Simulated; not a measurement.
The system is Y.

```xyz
4
Lattice="3.6425 0.0000 0.0000 -1.8213 3.1545 0.0000 0.0000 0.0000 11.8441" Properties=species:S:1:pos:R:3 pbc="T T T"
Y     1.8213    1.0515    8.8831
Y     0.0000    0.0000    5.9221
Y     0.0000    2.1030    2.9610
Y     0.0000    0.0000    0.0000
```

Program: an electronic-structure code. Alike in all runs: task band structure; potentials or basis all-electron LAPW, scalar-relativistic; no spin polarisation; cell as given; k mesh 8 × 8 × 3; smearing fermi-dirac 0.05 eV; basis error allowed 0.002 eV/atom.

Q: Order these runs on this cell by their pressure, lowest first.
A. level LDA; cutoff (eV) 118
B. level r2SCAN; cutoff (eV) 118
C. level PBEsol; cutoff (eV) 117

A: A (-5.2 GPa), C (-3.5 GPa), B (-0.9 GPa).

Runs at the PBE level aren't shown here.

Cost: 3 timed runs behind this (inputs of 4 atoms) needed 12 to 15 s of wall time each, on 2 threads of AMD EPYC 7R13 (Zen 3). The hosts were shared with other jobs. The program was a development build.
